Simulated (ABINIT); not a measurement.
# HgS (F-43m) in ABINIT: equation of state

How stiff is HgS in PBE, and what volume does it want? The cell is scaled to several volumes.

All numbers are computed with ABINIT 10.8.3 (patched build); they aren't measurements. Logs are shortened: lines on timing, memory, paths and dates and some standing lists are left out, and cuts for length are marked. The log counts tension as positive stress, the text compression.

### 1 Starting point

The structure is cubic, space group F-43m (No. 216). The conventional cell has a = 5.852 Å, b = 5.852 Å, c = 5.852 Å, α = 90.00°, β = 90.00°, γ = 90.00°. Hg (site symmetry -43m) has 4 S at 2.53 Å as nearest neighbours. Around S (site symmetry -43m) lie 4 Hg at 2.53 Å.

Measurements of this composition are mostly on another form, of space group No. 152.

### 2 Equation of state, PBE

The input, run.abi:

```
# Datasets: one volume each
ndtset 7
getwfk -1
scalecart1 3*0.9795861087
scalecart2 3*0.9864848297
scalecart3 3*0.9932883884
scalecart4 3*1.0000000000
scalecart5 3*1.0066227096
scalecart6 3*1.0131594038
scalecart7 3*1.0196128224

# Pseudopotentials
pp_dirpath "./"
pseudos "Hg.GGA_PBE-JTH.xml, S.GGA_PBE-JTH.xml"

# Structure
acell 3*1.0 Angstrom
rprim
     0.0000000000     2.9258500000     2.9258500000
     2.9258500000     0.0000000000     2.9258500000
     2.9258500000     2.9258500000     0.0000000000
ntypat 2
znucl 80 16
natom 2
typat 1 2
xred
     0.0000000000     0.0000000000     0.0000000000
     0.7500000000     0.7500000000     0.7500000000

# Plane-wave basis
ecut 20.0
pawecutdg 40.0
pawxcdev 0

# k points
kptopt 1
ngkpt 8 8 8
nshiftk 1
shiftk 0.0 0.0 0.0

# Exchange and correlation
ixc 11

# Bands and occupations
nband 13
occopt 3
tsmear 0.00183747

# SCF cycle
nstep 100
tolvrs 1.0e-9

# Output
iomode 3
prtwf 1
prtden 0
prteig 0
prtebands 0
```

Potentials or basis: JTH PAW PBE v2.0.

On the command line:

```console
abinit run.abi > log 2>&1
```

run.abo:

```text
.Version 10.8.3 of ABINIT
 DATASET    1 : space group F-4 3 m (#216); Bravais cF (face-center cubic)
================================================================================
 Values of the parameters that define the memory need for DATASET  1.
     intxc =       0    ionmov =       0      iscf =      17    lmnmax =      18
     lnmax =       6     mgfft =      32  mpssoang =       3    mqgrid =    3001
     natom =       2  nloc_mem =       2    nspden =       1   nspinor =       1
    nsppol =       1      nsym =      24    n1xccc =       1    ntypat =       2
    occopt =       3   xclevel =       2
       mpw =        1374          nfft =       32768          nkpt =          29
 PAW method is used; the additional fine FFT grid is defined by:
   mgfftf=        45    nfftf =     91125
================================================================================
================================================================================
[... 71 lines left out ...]
 DATASET    7 : space group F-4 3 m (#216); Bravais cF (face-center cubic)
================================================================================
 Values of the parameters that define the memory need for DATASET  7.
     intxc =       0    ionmov =       0      iscf =      17    lmnmax =      18
     lnmax =       6     mgfft =      36  mpssoang =       3    mqgrid =    3001
     natom =       2  nloc_mem =       2    nspden =       1   nspinor =       1
    nsppol =       1      nsym =      24    n1xccc =       1    ntypat =       2
    occopt =       3   xclevel =       2
       mpw =        1543          nfft =       46656          nkpt =          29
 PAW method is used; the additional fine FFT grid is defined by:
   mgfftf=        48    nfftf =    110592
================================================================================
================================================================================

--------------------------------------------------------------------------------
------------- Echo of variables that govern the present computation ------------
--------------------------------------------------------------------------------
 -outvars: echo values of preprocessed input variables --------
            acell      1.8897261259E+00  1.8897261259E+00  1.8897261259E+00 Bohr
              amu      2.00590000E+02  3.20660000E+01
             ecut      2.00000000E+01 Hartree
           getwfk          -1
              ixc          11
           jdtset        1    2    3    4    5    6    7
         kptrlatt        8    0    0      0    8    0      0    0    8
          kptrlen1     6.12771457E+01
          kptrlen2     6.17086891E+01
          kptrlen3     6.21342797E+01
          kptrlen4     6.25541186E+01
          kptrlen5     6.29683964E+01
          kptrlen6     6.33772935E+01
[... 141 lines left out ...]
 Compensation charge density is not taken into account in XC energy/potential

- pspini: atom type   2  psp file is ./S.GGA_PBE-JTH.xml
 Pseudopotential format is: paw10
 basis_size (lnmax)=  4 (lmn_size=  8), orbitals=   0   0   1   1
 Spheres core radius: rc_sph= 1.90380259
 Shapefunction is SIN type: shapef(r)=[sin(pi*r/rshp)/(pi*r/rshp)]**2
 Radius for shape functions =  1.40128485
 Compensation charge density is not taken into account in XC energy/potential

   8.28133943E+02                                ecore*ucvol(ha*bohr**3)
--------------------------------------------------------------------------------

================================================================================

--- !BeginCycle
iteration_state: {dtset: 1, }
solver: {iscf: 17, nstep: 100, nline: 4, wfoptalg: 10, }
tolerances: {tolvrs: 1.00E-09, }
...
[... 1124 lines left out ...]
 getcut: wavevector=  0.0000  0.0000  0.0000  ngfft=  36  36  36
         ecut(hartree)=     20.000   => boxcut(ratio)=   2.24296

 getcut : COMMENT -
  Note that boxcut > 2.2 ; recall that boxcut=Gcut(box)/Gcut(sphere) = 2
  is sufficient for exact treatment of convolution.
  Such a large boxcut is a waste : you could raise ecut
  e.g. ecut=   25.154306 Hartrees makes boxcut=2

 Fine grid specifications (used for densities):

 getcut: wavevector=  0.0000  0.0000  0.0000  ngfft=  48  48  48
         ecut(hartree)=     40.000   => boxcut(ratio)=   2.11468
--------------------------------------------------------------------------------
[... 149 lines left out ...]
-Cartesian components of stress tensor (GPa)         [Pressure=  7.0806E-01 GPa]
- sigma(1 1)= -7.08062080E-01  sigma(3 2)=  0.00000000E+00
- sigma(2 2)= -7.08062080E-01  sigma(3 1)=  0.00000000E+00
- sigma(3 3)= -7.08062080E-01  sigma(2 1)=  0.00000000E+00

== END DATASET(S) ==============================================================
================================================================================

 -outvars: echo values of variables after computation  --------
            acell      1.8897261259E+00  1.8897261259E+00  1.8897261259E+00 Bohr
           etotal1    -5.2547645652E+01
           etotal2    -5.2549626202E+01
           etotal3    -5.2551204269E+01
           etotal4    -5.2552399974E+01
           etotal5    -5.2553268095E+01
           etotal6    -5.2553839211E+01
           etotal7    -5.2554148544E+01
            fcart1    -0.0000000000E+00 -0.0000000000E+00 -0.0000000000E+00
                      -0.0000000000E+00 -0.0000000000E+00 -0.0000000000E+00
            fcart2     3.0854450566E-30 -6.1708901132E-30 -3.0854450566E-30
                      -3.0854450566E-30  6.1708901132E-30  3.0854450566E-30
            fcart3    -0.0000000000E+00 -0.0000000000E+00 -0.0000000000E+00
                      -0.0000000000E+00 -0.0000000000E+00 -0.0000000000E+00
            fcart4     6.0874894824E-30  6.0874894824E-30 -1.8262468447E-29
                      -6.0874894824E-30 -6.0874894824E-30  1.8262468447E-29
            fcart5    -3.7796494061E-30 -3.7796494061E-30  1.1338948218E-29
                       3.7796494061E-30  3.7796494061E-30 -1.1338948218E-29
[... 38 lines left out ...]
                       0.0000000000E+00  0.0000000000E+00  0.0000000000E+00
           xangst1     0.0000000000E+00  0.0000000000E+00  0.0000000000E+00
                       4.2991830242E+00  4.2991830242E+00  4.2991830242E+00
           xangst2     0.0000000000E+00  0.0000000000E+00  0.0000000000E+00
                       4.3294599585E+00  4.3294599585E+00  4.3294599585E+00
           xangst3     0.0000000000E+00  0.0000000000E+00  0.0000000000E+00
                       4.3593192468E+00  4.3593192468E+00  4.3593192468E+00
           xangst4     0.0000000000E+00  0.0000000000E+00  0.0000000000E+00
                       4.3887750000E+00  4.3887750000E+00  4.3887750000E+00
           xangst5     0.0000000000E+00  0.0000000000E+00  0.0000000000E+00
                       4.4178405823E+00  4.4178405823E+00  4.4178405823E+00
           xangst6     0.0000000000E+00  0.0000000000E+00  0.0000000000E+00
                       4.4465286624E+00  4.4465286624E+00  4.4465286624E+00
           xangst7     0.0000000000E+00  0.0000000000E+00  0.0000000000E+00
                       4.4748512646E+00  4.4748512646E+00  4.4748512646E+00
             xred      0.0000000000E+00  0.0000000000E+00  0.0000000000E+00
                       7.5000000000E-01  7.5000000000E-01  7.5000000000E-01
 Calculation completed.
```

Run time: 2.3 min. Hardware: 1 thread of Arm Neoverse V2, shared host; peak memory 0.16 GiB.

What came out:

```
Equilibrium volume : 26.96 Å³/atom (rough: see the caveat)
Bulk modulus       : 51 GPa (rough)
```

Energy against volume, from the lowest point:
```tsv
volume (Å³/atom)	energy (meV/atom)
23.544	88.48
24.045	61.53
24.546	40.06
25.047	23.79
25.548	11.98
26.049	4.21
26.550	0.00
```

Caveat: pressures at fixed basis lie under the slope of the energies; the minimum lies near or beyond the end of the volumes run. Spin-orbit coupling is left out, which matters for the levels of Hg.
